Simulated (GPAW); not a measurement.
Runs of GPAW 26.7.0 on TiTeSe. The structure is trigonal, space group P3m1 (No. 156). Conventional cell: a = 3.685 Å, b = 3.685 Å, c = 6.635 Å, α = 90.00°, β = 90.00°, γ = 120.00°. Te (site symmetry 3m) has 3 Ti at 2.79 Å as nearest neighbours. Around Se (site symmetry 3m) lie 3 Ti at 2.54 Å. Ti (site symmetry 3m) is surrounded by 3 Se at 2.54 Å and 3 Te at 2.79 Å. The cell comes from a database or a generator and needn't be the stable form of this composition.

| level | gap on the mesh (eV) | pressure (GPa) | relaxed volume (Å³/atom) | largest force (eV/Å) |
| --- | --- | --- | --- | --- |
| PBEsol | none | 0.0 | 23.17 | 0.01 |
| PBEsol+D3 | none | 0.0 | 22.32 | 0.01 |
| PBEsol+D3(BJ) | none | 0.0 | 21.26 | 0.01 |
| PBEsol+D3(BJ)+ATM | none | 0.0 | (a) | - |

Alike in all rows: task relaxation of cell and atoms; potentials or basis PAW data sets generated in the run's folder for this functional, pw; no spin polarisation; cell relaxed; k mesh 7 × 7 × 4; cutoff (eV) 600; smearing fermi-dirac 0.05 eV.

Problem. Fill in the values left out.

Solution. (a) 21.45.

Caveats: the real-space grid changes only in steps as the cell moves; the volume moved by over 15 % at a fixed basis, so the end points are rough (some runs); this functional lacks dispersion, which binds the layers, so the pressure and a relaxed spacing across them are unreliable (some runs).

A k mesh can miss the band edges, and the runs leave out spin-orbit coupling on Se, Te.

A gap of «none» marks a metal or a gap under the smearing width.

Cost: 4 timed runs behind this (inputs of 3 atoms) needed 6.7 to 9 min of wall time each, on one thread of Arm Neoverse V1. For example: PBEsol+D3(BJ) cell relaxation, 6.7 min; PBEsol+D3 cell relaxation, 8.3 min; PBEsol cell relaxation, 9 min. Each time covers all that its run computed. The hosts were shared with other jobs, which can slow a run.
